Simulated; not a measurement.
**AlCr2C (P6_3/mmc): electronic heat capacity and spin susceptibility from the density of states**

Computed with DFT PBEsol, scalar-relativistic, plane waves, PAW.

Plane waves to 420 eV, a k mesh through Γ of 12×12×4 on the computed 8-atom cell and Gaussian smearing (0.10 eV); no spin polarisation.

Relaxed cell: P6_3/mmc, a = 2.814 Å, b = 2.814 Å, c = 12.583 Å, α = 90.00°, β = 90.00°, γ = 120.00°, 8 atoms in the primitive cell. Whether it is the stable form of this composition wasn't checked.

The density of states at the Fermi level is 5.840 states/eV in the cell of 8 atoms (2 formula units; both spins, tetrahedra on a 18×18×6 mesh). Averaged over bins of 0.1 eV the density runs from 5.7 to 8.4 states/eV within 0.2 eV of the Fermi level, so the figure hangs on the exact place of that level.

**Question.** What Sommerfeld coefficient and Pauli susceptibility does this give?

**Answer.** Per formula unit N(E_F) = 2.920 states/eV. γ = (π²/3) k_B² N(E_F) N_A = 2.357 mJ/(mol K²) per state/eV, so γ = 6.9 mJ/(mol K²), a mole of formula units. χ_P = μ_B² N(E_F) N_A = 3.23×10⁻⁵ emu/mol per state/eV gives 9.4×10⁻⁵ emu/mol. This is the bare band result: a measured γ of the same phase is as a rule larger by a factor 1 + λ from phonons and spin fluctuations, the spin part of χ is larger by the Stoner factor, and a measured χ also holds orbital and core terms. N(E_F) at one energy is sensitive to the mesh where the density of states has sharp peaks.

A ferromagnetic start lost its moments in a first run, so spin was left out; other magnetic orders weren't tried.

Cost: 1 run of about 4.4 core-minutes, on AMD EPYC 7571 (shared hosts).